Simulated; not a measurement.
MgCl2 (started from an entry of an open crystallographic database), relaxed with r2SCAN+rVV10, was run in a plane-wave code under altered settings. All numbers are computed, without spin polarisation but where a row says otherwise.

```
CELL_PARAMETERS angstrom
3.62326 0.00000 0.00000
-1.81163 3.13783 0.00000
0.00000 0.00000 5.83745
ATOMIC_POSITIONS crystal
Mg 0.00000 0.00000 0.00000
Cl 0.33333 0.66667 0.23443
Cl 0.66667 0.33333 0.76557
```

The base run's other keys:
```yaml
kpoints:
  mp_grid: { grid: [6, 6, 2] }
hamiltonian:
  xc: hse06
scf:
  occupations: { method: fixed }
  n_extra_bands: 4
```

It takes 13 iterations with 1303 plane waves at 420 eV and 14 k points, and leaves a mean stress of +0.82 GPa. The gap over this mesh is 6.953 eV.

Outcomes, with energy and stress as changes against the base:
```csv
setting,outcome,ΔF (meV/atom),Δ mean stress (GPa),gap on the mesh (eV),iterations
"PBE hybrid, exx coeff 0.5, omega 0.1 1/Å",converged,–,-1.2,9.108,17
hamiltonian.xc: hf,converged,–,+2.5,14.433,22
"PBE hybrid, exx coeff 0.35, omega 0.1 1/Å",converged,–,-0.5,8.023,16
"PBE hybrid, exx coeff 0.3, omega 0.5 1/Å",converged,–,+0.1,6.472,13
scf.mixing.beta: 1.0,converged,0.0,0.0,6.953,14
basis.ecutwfc: -100,refused,–,–,–,–
```
A dash marks a value that wasn't obtained or can't be compared. Stress is positive in compression. The base's mesh is coarse for a hybrid, so its own values aren't converged.

- PBE hybrid, exx coeff 0.5, omega 0.1 1/Å. That is 50 % exact exchange, screened with ω = 0.1 1/Å, against HSE06's 25 % screened at 0.208 1/Å. The mean stress moves by -1.2 GPa and the gap on the mesh by +2.155 eV (to 9.108). Totals of different functionals aren't comparable. The program warns that on this mesh the truncation of the exchange isn't bounded, so part of the change can be an error of the mesh.
- hamiltonian.xc: hf. The mean stress moves by +2.5 GPa and the gap on the mesh by +7.481 eV (to 14.433). It's another functional on the same cell, so totals aren't comparable.
- PBE hybrid, exx coeff 0.35, omega 0.1 1/Å. That is 35 % exact exchange, screened with ω = 0.1 1/Å, against HSE06's 25 % screened at 0.208 1/Å. The mean stress moves by -0.5 GPa and the gap on the mesh by +1.070 eV (to 8.023). Totals of different functionals aren't comparable. The program warns that on this mesh the truncation of the exchange isn't bounded, so part of the change can be an error of the mesh.
- PBE hybrid, exx coeff 0.3, omega 0.5 1/Å. That is 30 % exact exchange, screened with ω = 0.5 1/Å, against HSE06's 25 % screened at 0.208 1/Å. The mean stress moves by +0.1 GPa and the gap on the mesh by -0.480 eV (to 6.472). Totals of different functionals aren't comparable.
- basis.ecutwfc: -100. The input is refused before any iteration. Error: invalid value for `basis.ecutwfc`: must be finite and > 0; got -100 eV

Within 1 meV an atom, 0.1 GPa and 0.005 eV of the base stay: scf.mixing.beta: 1.0.

The program warns that its thresholds are loose for a hybrid's stress.

The meshes of the hybrids are coarse, so their gaps aren't converged to the digits shown.

Run times: 6 of the runs behind this (inputs of 3 atoms) took 4.1 to 6 s of wall time each (median 4.7 s), on 4 threads (processor not recorded). Of these: HSE06 single point, 4.2 s. Launch command: `dft run input.yaml --threads 4 --pin off --max-ram 3686MiB --backend cpu --events-out ev --progress --plain --runs-dir out`. The program was a development build.
